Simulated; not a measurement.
# CrB2 (P6/mmm): a series of runs

One crystal, CrB2, is run at these levels: PBE; tasks: single point.

Everything below comes from runs of the program. Logs are shortened: lines on timing, memory, paths and dates and some standing lists are left out, and cuts for length are marked.

## Step 1: The structure

Symmetry: P6/mmm, No. 191, hexagonal system. Conventional cell: a = 2.970 Å, b = 2.970 Å, c = 3.070 Å, α = 90.00°, β = 90.00°, γ = 120.00°. Cr (site symmetry 6/mmm) is surrounded by 12 B at 2.30 Å. Around B (site symmetry -6m2) lie 3 B at 1.71 Å.

## Step 2: Single point, PBE, collinear spin, ferromagnetic start

Input file input.yaml:

```yaml
crystal:
  lattice:
    - [2.97, 0.0, 0.0]
    - [-1.485, 2.5720954492, 0.0]
    - [0.0, 0.0, 3.07]
  atoms:
    - { symbol: Cr, position: [0.0, 0.0, 0.0], spin: 2.2 }
    - { symbol: B, position: [0.6666666667, 0.3333333333, 0.5] }
    - { symbol: B, position: [0.3333333333, 0.6666666667, 0.5] }
hamiltonian:
  xc: pbe
  pseudopotentials: { kind: paw }
magnetization:
  spin_polarized: true
  initial_magnetization: 2.2
  spin_locking: { lock_magnetization: hard }
kpoints:
  mp_grid: { grid: [9, 9, 7] }
scf:
  occupations: { method: fermi_dirac, width: 0.05 }
  lower_state_search: "off"
output:
  forces: true
  stress: true
  eigenvalues: true
  write_density: true
  write_potential: true
  elf: true
  volumetric_format: npy
```

Potentials or basis: built-in PAW.

Run with:

```console
$ dft run input.yaml --threads 2 --pin off --max-ram 5632MiB --backend cpu --events-out ev --progress --plain --runs-dir out
```

Output:

```text
Warning: output.stress: scf.convergence.dr2_threshold = 1e-7 eV (the SCF's general default) is looser than the 3e-10 eV advised for a printed stress (1e-10 eV for each atom of the cell: 3). What an SCF threshold leaves in a stress goes as its square root, and in the free energy as the threshold itself, and one threshold admits the most on a small cell: of the crystals measured, under no hybrid functional and no lock of the moments, on runs that ended without the residual-converged pass, on stresses that held no estimate of that error, the worst erred by over 100 MPa in a component at 1e-7 eV an atom and by under 5 at 1e-10. Set scf.convergence.dr2_threshold to 3e-10 eV or tighter. The threshold is an SCF's pass mark: one that does not reach it within its budget of iterations ends unconverged, or closes short of it on a stop that the run arms, and scf.convergence.dr2_threshold's page says what that costs each kind of run
Warning: RAYON_NUM_THREADS=2 ignored (pool sized by the plan → 2); use --threads N
Engine: dft, aarch64-unknown-linux-gnu
Pseudopotentials: kind: paw
Pseudopotential: Cr, paw, valence charge 14, recommended cutoff 420 eV (normal), Cr.paw
Pseudopotential: B, paw, valence charge 3, recommended cutoff 420 eV (normal), B.paw
Functional definition: PBE
  parameter kappa = 0.804
  parameter beta = 0.06672455060314922
  exchange = pbe_x(kappa = kappa, mu = beta*pi^2/3)
  correlation = pbe_c(beta = beta)
Crystal: 3 atoms, lattice volume = 23.452 Å³
Basis set: ecut = 420 eV, 443 PW (Γ), exchange–correlation on 40×40×48 points (8 copies of the dense FFT grid, shifted against one another)
Bands: 16, of which v1, the nominal top of the filled ones, is band 10 counted from 1 (9 counted from 0)
Symmetry: 24 space group operations
Space group: P6/mmm (ITA 191), of the structure as read, at distance tolerance 2.9e-5 Å
Magnetic group: BNS 191.233 (UNI 1463), of the structure as read, at distance tolerance 2.9e-5 Å
k-points: 48 of 567
Non-local potential: Cr, projectors of the file, l = 0: 3, l = 1: 2, l = 2: 3, l = 3: 1
Non-local potential: B, projectors of the file, l = 0: 2, l = 1: 2, l = 2: 1
PAW form: soft (Blöchl's): semilocal exchange-correlation on the pseudo side does not see the compensation charge
PAW one-centre angular grid: Cr, 590 points (default); XC on 64 Gauss nodes
PAW one-centre angular grid: B, 110 points (default); XC on 64 Gauss nodes
Initial density: superposition of atomic densities (chi_scale 0.1, normalization cell)
Starting moments: Σ|m| = 2.2 μB on 1 of 3 sites
Initial wavefunctions: pseudopotential atomic-orbital guess
Functional: x = pbe(κ = 0.804, μ = 0.2195149727645171), c = pbe(β = 0.06672455060314922)
SCF iter   1: F=—  HF=-3695.848916 eV  |F-HF|=—  |Δ(HF+E_count)|=         —  Δρ=1.96e-1 (↑1.96e-1 ↓1.06e-1)  dr2=2.82e1  dr2_m=5.67e-1  M=2.200 μB ∫|m|=2.200 μB  β_m=0.30  ethr=3.10e-3  ⟨swp⟩=4.2  Hψ=6648  notcnv=0
preconditioner: auto → none  [metal: Δε(μ)=0.012 eV  Ē_g=10.353 eV  σ=0.050 eV  W_gap=0.06  n_scr=8 (ndim 8)  ℏωp=26.6 eV  f_vac=0.000  D(μ)=2.00/eV (n_scr^D=20)  sad-step TF]
SCF iter   2: F=—  HF=-3691.209089 eV  |F-HF|=—  |Δ(HF+E_count)|=    4.64e0  Δρ=5.32e-2 (↑4.95e-2 ↓5.32e-2)  dr2=3.81e0  dr2_m=3.38e-2  M=2.200 μB ∫|m|=2.204 μB  β_m=0.36  ethr=3.10e-3  ⟨swp⟩=3.0  Hψ=4078  notcnv=0  defer=97
SCF iter   3: F=—  HF=-3690.459366 eV  |F-HF|=—  |Δ(HF+E_count)|=   7.50e-1  Δρ=3.47e-2 (↑3.47e-2 ↓1.99e-2)  dr2=2.42e-1  dr2_m=4.49e-2  M=2.200 μB ∫|m|=2.246 μB  β_m=0.49  ethr=3.10e-3  ⟨swp⟩=2.6  Hψ=3110  notcnv=0  defer=102
SCF iter   4: F=—  HF=-3690.422385 eV  |F-HF|=—  |Δ(HF+E_count)|=   3.70e-2  Δρ=9.82e-3 (↑8.34e-3 ↓9.82e-3)  dr2=3.03e-2  dr2_m=9.74e-3  M=2.200 μB ∫|m|=2.242 μB  β_m=0.55  ethr=1.21e-3  ⟨swp⟩=2.1  Hψ=3612  notcnv=0  defer=94
SCF iter   5: F=—  HF=-3690.440651 eV  |F-HF|=—  |Δ(HF+E_count)|=   1.83e-2  Δρ=8.35e-3 (↑8.35e-3 ↓2.34e-3)  dr2=1.31e-2  dr2_m=4.29e-3  M=2.200 μB ∫|m|=2.279 μB  β_m=0.71  ethr=1.51e-4  ⟨swp⟩=2.2  Hψ=2720  notcnv=0  defer=96
SCF iter   6: F=—  HF=-3690.443148 eV  |F-HF|=—  |Δ(HF+E_count)|=   2.50e-3  Δρ=2.10e-3 (↑1.91e-3 ↓2.10e-3)  dr2=5.62e-4  dr2_m=6.40e-4  M=2.200 μB ∫|m|=2.287 μB  β_m=0.72  ethr=6.57e-5  ⟨swp⟩=2.5  Hψ=2579  notcnv=0  defer=97
SCF iter   7: F=—  HF=-3690.443841 eV  |F-HF|=—  |Δ(HF+E_count)|=   6.94e-4  Δρ=1.51e-3 (↑8.38e-4 ↓1.51e-3)  dr2=9.66e-4  dr2_m=1.06e-4  M=2.200 μB ∫|m|=2.293 μB  β_m=0.86  ethr=2.81e-6  ⟨swp⟩=2.3  Hψ=2286  notcnv=0  defer=97
SCF iter   8: F=—  HF=-3690.443806 eV  |F-HF|=—  |Δ(HF+E_count)|=   3.56e-5  Δρ=3.44e-4 (↑1.84e-4 ↓3.44e-4)  dr2=3.03e-5  dr2_m=8.66e-6  M=2.200 μB ∫|m|=2.299 μB  β_m=0.93  ethr=2.81e-6  ⟨swp⟩=1.6  Hψ=1646  notcnv=0  defer=97
SCF iter   9: F=—  HF=-3690.443801 eV  |F-HF|=—  |Δ(HF+E_count)|=   4.21e-6  Δρ=7.40e-5 (↑3.76e-5 ↓7.40e-5)  dr2=1.76e-6  dr2_m=3.09e-7  M=2.200 μB ∫|m|=2.301 μB  β_m=0.95  ethr=1.52e-7  ⟨swp⟩=1.7  Hψ=1726  notcnv=0  defer=97
SCF iter  10: F=-3690.443801 eV  HF=-3690.443801 eV  |F-HF|=9.94e-10  |Δ(HF+E_count)|=   3.63e-8  Δρ=2.93e-6 (↑2.93e-6 ↓2.21e-6)  dr2=2.20e-9  dr2_m=5.49e-10  M=2.200 μB ∫|m|=2.301 μB  ethr=5.00e-10  ⟨swp⟩=8.2  Hψ=9067  notcnv=0
SCF 1 converged in 10 iterations: F = -3690.443801 eV  dr2 = 2.20e-9
SCF converged after 10 iterations
Stability checked in part: among states of this total moment the steps that led to this state did not find it unstable. No probe was made; neither looks for a lower state of another moment (fixed_total_moment; see scf.lower_state_search)
Magnetization: 2.2000 μB (11.1000 up, 8.9000 down)
Absolute magnetization: 2.3010 μB (∫|ρ↑−ρ↓|, with the PAW one-centre terms)
Spin contamination: 0.0340 ħ² per cell (⟨S²⟩ above its minimum at these occupations)
Per-site moments (μB) at R_I (Å): [(2.0204429914132094, 0.9493349419585858), (-0.01579813198627098, 0.7073262485354702), (-0.015798131986271006, 0.7073262485354702)]
Free energy (F): -3690.443801 eV
Harris-Foulkes:  -3690.443801 eV  (|F-HF|=9.94e-10)
Internal energy: -3690.430245 eV  (E = F + TS)
E sigma→0 (E₀):  -3690.437023 eV
Entropy (-TS):   -0.013557 eV (-4.519 meV/atom)
Fermi energy:    16.036002 (↑ 16.552735, ↓ 15.519269) eV
--- Per-component energies (eV) ---
  E_band       = -136.734233
  E_kinetic    = 446.214907
  E_local      = -1467.454223  (includes V_loc(G=0)·N_el)
  E_nonlocal   = 103.707862
  E_hartree    = 642.673619
  E_xc         = -205.870838
  E_vxc        = -257.029893  (∫ρ·V_xc dr)
  E_paw        = -1354.348244  (= ΣΔE_a)
  E_vpaw       = -247.522220  (= ΣTr[D̂ρ^β])
  E_aug_tail   = 0.000401  (compensation charges beyond the density's cutoff)
  E_ewald      = -1855.353730
  E_smearing   = -0.013557  (= −TS)
  E_closure    = 0.000000  (closes the sum)
  Σ components = -3690.443801   (vs F -3690.443801, Δ=0.00e0)
--- Forces (eV/Å), atoms counted from 1 ---
  atom   1  Cr    -0.00000000     0.00000000     0.00000000
  atom   2  B     -0.00000000     0.00000000     0.00000000
  atom   3  B      0.00000000    -0.00000000    -0.00000000
  max |Σ_I F_I| component: 7.89e-31 eV/Å
--- Stress (GPa, compression-positive) ---
        6.068882       0.000000      -0.000000
        0.000000       6.068882      -0.000000
       -0.000000      -0.000000       3.933563
  P = ⅓ Tr σ = 5.3571 GPa (53.571 kbar)
--- Band table (eV; the first three rows and the last of 96) ---
  k-point 0 ↑: bands = ["-56.3821", "-27.8251", "-27.6424", "-27.6424", "1.7127", "12.5252", "12.5252", "12.5512", "13.6926", "15.7919", "15.7919", "18.4522", "18.4522", "21.6836", "21.6836", "23.7442"]
  k-point 1 ↑: bands = ["-56.3808", "-27.8432", "-27.6409", "-27.6409", "1.9925", "11.2964", "12.7436", "12.7436", "14.3379", "15.4149", "15.4149", "18.0706", "18.0706", "22.4197", "22.4197", "23.6063"]
  k-point 2 ↑: bands = ["-56.3778", "-27.8836", "-27.6375", "-27.6375", "2.7624", "9.3227", "13.3732", "13.3732", "14.7478", "14.7478", "15.0417", "17.0862", "17.0862", "23.3316", "24.0434", "24.0434"]
  k-point 47 ↓: bands = ["-54.0649", "-25.6474", "-25.5101", "-25.5101", "7.4297", "7.4297", "9.7259", "12.5910", "12.5910", "18.6210", "19.5088", "19.5088", "20.2608", "20.2608", "22.6378", "28.1817"]
```

Wall time 1.9 s (2 threads of Arm Neoverse V2, shared host); peak memory 0.29 GiB.

Results:

- Free energy: -3690.4438 eV
- Pressure: 5.4 GPa
- Net moment: 2.20 μB per cell
- Absolute moment: 2.30 μB per cell
- Site moments: Cr +2.02; B -0.02 μB

Stress tensor (GPa, compression positive):
```
6.07 0.00 0.00
0.00 6.07 0.00
0.00 0.00 3.93
```

Caveat: the total moment is fixed, so each spin has its own Fermi level; a cell with one magnetic atom can't hold antiferromagnetic order, which such compounds often take; the thresholds are loose for stress.

## Step 3: Single point, PBE, collinear spin, ferromagnetic start

input.yaml: that of step 2 with these lines changed.

```diff
@@ -6,3 +6,3 @@
   atoms:
-    - { symbol: Cr, position: [0.0, 0.0, 0.0], spin: 2.2 }
+    - { symbol: Cr, position: [0.0, 0.0, 0.0], spin: 3.0 }
     - { symbol: B, position: [0.6666666667, 0.3333333333, 0.5] }
@@ -14,3 +14,3 @@
   spin_polarized: true
-  initial_magnetization: 2.2
+  initial_magnetization: 3.0
   spin_locking: { lock_magnetization: hard }
```

Potentials or basis: built-in PAW.

Run with:

```console
$ dft run input.yaml --threads 2 --pin off --max-ram 5632MiB --backend cpu --events-out ev --progress --plain --runs-dir out
```

It took 2.1 s on 2 threads of Arm Neoverse V2, shared host; peak memory 0.29 GiB.

The run converged. Its results:

```yaml
Free_energy: -3689.7813 eV
Pressure: 19.2 GPa
Net_moment: 3.00 μB per cell
Absolute_moment: 3.01 μB per cell
Site_moments: Cr +2.54; B +0.02 μB
```

Stress tensor (GPa, compression positive):
```
18.82  0.00  0.00
 0.00 18.82  0.00
 0.00  0.00 19.82
```

Caveat: the total moment is fixed, so each spin has its own Fermi level; a cell with one magnetic atom can't hold antiferromagnetic order, which such compounds often take; the thresholds are loose for stress.

## Step 4: Single point, PBE, collinear spin, ferromagnetic start

input.yaml: that of step 3 with these lines changed.

```diff
@@ -6,3 +6,3 @@
   atoms:
-    - { symbol: Cr, position: [0.0, 0.0, 0.0], spin: 3.0 }
+    - { symbol: Cr, position: [0.0, 0.0, 0.0], spin: 3.8 }
     - { symbol: B, position: [0.6666666667, 0.3333333333, 0.5] }
@@ -14,3 +14,3 @@
   spin_polarized: true
-  initial_magnetization: 3.0
+  initial_magnetization: 3.8
   spin_locking: { lock_magnetization: hard }
@@ -25,5 +25 @@
   eigenvalues: true
-  write_density: true
-  write_potential: true
-  elf: true
-  volumetric_format: npy
```

Potentials or basis: built-in PAW.

Run with:

```console
$ dft run input.yaml --threads 2 --pin off --max-ram 5632MiB --backend cpu --events-out ev --progress --plain --runs-dir out
```

Output:

```text
Warning: output.stress: scf.convergence.dr2_threshold = 1e-7 eV (the SCF's general default) is looser than the 3e-10 eV advised for a printed stress (1e-10 eV for each atom of the cell: 3). What an SCF threshold leaves in a stress goes as its square root, and in the free energy as the threshold itself, and one threshold admits the most on a small cell: of the crystals measured, under no hybrid functional and no lock of the moments, on runs that ended without the residual-converged pass, on stresses that held no estimate of that error, the worst erred by over 100 MPa in a component at 1e-7 eV an atom and by under 5 at 1e-10. Set scf.convergence.dr2_threshold to 3e-10 eV or tighter. The threshold is an SCF's pass mark: one that does not reach it within its budget of iterations ends unconverged, or closes short of it on a stop that the run arms, and scf.convergence.dr2_threshold's page says what that costs each kind of run
Warning: RAYON_NUM_THREADS=2 ignored (pool sized by the plan → 2); use --threads N
[... 9 set-up lines as earlier in the session ...]
Crystal: 3 atoms, lattice volume = 23.452 Å³
Basis set: ecut = 420 eV, 443 PW (Γ), exchange–correlation on 40×40×48 points (8 copies of the dense FFT grid, shifted against one another)
Bands: 16, of which v1, the nominal top of the filled ones, is band 10 counted from 1 (9 counted from 0)
[... 2 set-up lines as earlier in the session ...]
Magnetic group: BNS 191.233 (UNI 1463), of the structure as read, at distance tolerance 2.9e-5 Å
k-points: 48 of 567
[... 6 set-up lines as earlier in the session ...]
Starting moments: Σ|m| = 3.8 μB on 1 of 3 sites
[... 2 set-up lines as earlier in the session ...]
[... 9 lines left out ...]
SCF iter   9: F=-3688.575078 eV  HF=-3688.575078 eV  |F-HF|=2.43e-8  |Δ(HF+E_count)|=   2.15e-7  Δρ=1.40e-5 (↑6.82e-6 ↓1.40e-5)  dr2=3.99e-8  dr2_m=1.57e-8  M=3.800 μB ∫|m|=3.800 μB  ethr=5.00e-10  ⟨swp⟩=2.1  Hψ=4921  notcnv=0
SCF 1 converged in 9 iterations: F = -3688.575078 eV  dr2 = 3.99e-8
SCF converged after 9 iterations
Stability checked in part: among states of this total moment the steps that led to this state did not find it unstable. No probe was made; neither looks for a lower state of another moment (fixed_total_moment; see scf.lower_state_search)
Magnetization: 3.8000 μB (11.9000 up, 8.1000 down)
Absolute magnetization: 3.8000 μB (∫|ρ↑−ρ↓|, with the PAW one-centre terms)
Spin contamination: 0.0216 ħ² per cell (⟨S²⟩ above its minimum at these occupations)
Per-site moments (μB) at R_I (Å): [(2.9483083864512154, 0.9493349419585858), (0.08403237133205385, 0.7073262485354702), (0.08403237133205382, 0.7073262485354702)]
Free energy (F): -3688.575078 eV
Harris-Foulkes:  -3688.575078 eV  (|F-HF|=2.43e-8)
Internal energy: -3688.561851 eV  (E = F + TS)
E sigma→0 (E₀):  -3688.568464 eV
Entropy (-TS):   -0.013226 eV (-4.409 meV/atom)
Fermi energy:    15.891646 (↑ 17.715152, ↓ 14.068140) eV
--- Per-component energies (eV) ---
  E_band       = -127.886722
  E_kinetic    = 450.208021
  E_local      = -1479.211204  (includes V_loc(G=0)·N_el)
  E_nonlocal   = 108.378478
  E_hartree    = 650.844686
  E_xc         = -206.218445
  E_vxc        = -257.461393  (∫ρ·V_xc dr)
  E_paw        = -1357.210065  (= ΣΔE_a)
  E_vpaw       = -251.481624  (= ΣTr[D̂ρ^β])
  E_aug_tail   = 0.000409  (compensation charges beyond the density's cutoff)
  E_ewald      = -1855.353730
  E_smearing   = -0.013226  (= −TS)
  E_closure    = 0.000000  (closes the sum)
  Σ components = -3688.575078   (vs F -3688.575078, Δ=0.00e0)
--- Forces (eV/Å), atoms counted from 1 ---
  atom   1  Cr    -0.00000000     0.00000000     0.00000000
  atom   2  B     -0.00000000    -0.00000000     0.00000000
  atom   3  B     -0.00000000     0.00000000    -0.00000000
  max |Σ_I F_I| component: 1.67e-16 eV/Å
--- Stress (GPa, compression-positive) ---
       31.836487      -0.000000      -0.000000
       -0.000000      31.836487       0.000000
       -0.000000       0.000000      45.458782
  P = ⅓ Tr σ = 36.3773 GPa (363.773 kbar)
--- Band table (eV; the first three rows and the last of 96) ---
  k-point 0 ↑: bands = ["-56.1714", "-27.6184", "-27.4884", "-27.4884", "1.5879", "12.4556", "12.4556", "12.4909", "13.5540", "15.8355", "15.8355", "18.5058", "18.5058", "21.6461", "21.6461", "23.4989"]
  k-point 1 ↑: bands = ["-56.1700", "-27.6370", "-27.4868", "-27.4868", "1.8715", "11.1309", "12.6768", "12.6768", "14.3305", "15.4473", "15.4473", "18.1120", "18.1120", "22.3992", "22.3992", "23.3609"]
  k-point 2 ↑: bands = ["-56.1670", "-27.6787", "-27.4832", "-27.4832", "2.6565", "9.1010", "13.3148", "13.3148", "14.7653", "14.7653", "15.1273", "17.0998", "17.0998", "23.0851", "24.0573", "24.0573"]
  k-point 47 ↓: bands = ["-52.8375", "-24.5233", "-24.3133", "-24.3133", "7.8124", "7.8124", "10.1152", "12.9724", "12.9724", "19.6033", "20.5315", "20.5315", "21.2172", "21.2172", "23.0632", "28.5213"]
```

Run time: 1.4 s. Hardware: 2 threads of Arm Neoverse V2, shared host; peak memory 0.28 GiB.

Results:

```yaml
Free_energy: -3688.5751 eV
Pressure: 36.4 GPa
Net_moment: 3.80 μB per cell
Absolute_moment: 3.80 μB per cell
Site_moments: Cr +2.95; B +0.08 μB
```

Caveat: the pressure on the cell as given is tens of GPa; the total moment is fixed, so each spin has its own Fermi level; a cell with one magnetic atom can't hold antiferromagnetic order, which such compounds often take; the thresholds are loose for stress.

(Part 1 of 2 ends here.)
